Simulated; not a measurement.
The system is Ga2O3.

```
Ga O
1.0
     2.31792    1.25813    4.47427
    -2.55099    1.42870    4.54915
     0.03118   -3.00436    4.61371
Ga O
4 6
Direct
  0.35532 0.35765 0.35486
  0.14258 0.14427 0.14809
  0.64685 0.64193 0.64522
  0.85929 0.85231 0.85450
  0.55159 0.94818 0.25058
  0.24989 0.55250 0.94857
  0.94469 0.25449 0.54970
  0.44761 0.05485 0.74695
  0.74922 0.44350 0.05594
  0.05295 0.75033 0.44558
```

Base run:

| Property | Result |
| --- | --- |
| Program | unnamed code |
| Functional | PBE |
| Potentials or basis | built-in PAW |
| Cutoff | 250 eV |
| Density cutoff | 1000 eV |
| k mesh | 7 × 7 × 6 |
| Occupations | fermi-dirac, width 0.05 eV |
| Spin | no spin polarisation |

Its results: band gap on the k mesh 2.46 eV, indirect (least direct gap 2.60 eV); pressure 16.7 GPa; largest force 1.678 eV/Å.

Q: The run is repeated on the same cell with these changes: cutoff from 250 eV to 420 eV (not typed: the program's choice for these potentials); k mesh from 7 × 7 × 6 to 4 × 4 × 4. What comes out?

A: Band gap on the k mesh 2.69 eV, indirect (least direct gap 2.85 eV); pressure 12.1 GPa; largest force 0.976 eV/Å.

Caveats: odd divisions of the mesh miss points on the zone boundary, where band edges often lie, so the gap on the mesh can be too wide (some runs); so large a pressure means that the cell lies far from this level's equilibrium, or that cutoff or potentials fall short (some runs); the pressure holds a Pulay correction of +139.5 GPa for the finite cutoff (some runs); forces of over 1 eV/Å show positions far from the minimum, so gaps and moduli don't describe the material at rest (some runs); the cutoff lies under the one recommended for these potentials (some runs).

A k mesh can miss the band edges.

Timing: of two timed runs behind this (PBE single point; inputs of 10 atoms), the shorter took 11 s of wall time and the longer 24 s, on 4 threads of AMD EPYC 7571. Launch command: `dft run input.yaml --threads 4 --pin off --max-ram 11264MiB --backend cpu --events-out ev --progress --plain --runs-dir out`. The hosts were shared, so the times are rough. The program was a development build.
